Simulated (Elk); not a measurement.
# Find the missing element

Cell vectors (Å):

```
2.8640 0.0000 0.0000
0.0000 2.8640 0.0000
0.0000 0.0000 3.5100
```

```tsv
atom	a	b	c
Zn	0.5000	0.5000	0.5000
X	0.0000	0.0000	0.0000
```

Computed with PBEsol, all-electron APW+lo in Elk 11.2.3 with local patches, scalar-relativistic. k mesh 10×10×8, Fermi-Dirac smearing of 0.027 eV, RKmax 7.5, momentum cutoff 8 bohr⁻¹.

Directional Compton profiles J(p) of the electrons in bands (cores left out) of a crystal in the impulse approximation, Kohn-Sham momentum density, no correlation correction, a cell; Cartesian axes as in the cell vectors.

```
Directions : x, y, z
```

```tsv
momentum (bohr⁻¹)	profile first (bohr)
0	10.07
0.25	9.913
0.5	9.058
0.75	7.92
1	7.104
1.25	6.202
1.5	5.165
1.75	4.051
2	3.493
2.25	3.01
2.5	2.522
2.75	2.103
3	1.745
3.25	1.519
3.5	1.337
3.75	1.177
4	1.039
```

Question: All X atoms are one element. Which one was computed?

Answer: Pt; the crystal is ZnPt (P4/mmm).

Caveats: no spin-orbit coupling on heavy atoms; this read-out of Elk was held against a second program or published values on a few crystals only; momentum cutoff trims the tails of tight shells; anisotropy of a metal carries mesh noise.

The Elk run behind this (2 atoms in its input, one SCF iteration) needed 1.7 min (wall time) on one thread of Arm Neoverse V2. Command: `OMP_NUM_THREADS=1 elk`. The host was shared with other jobs, which can slow a run.
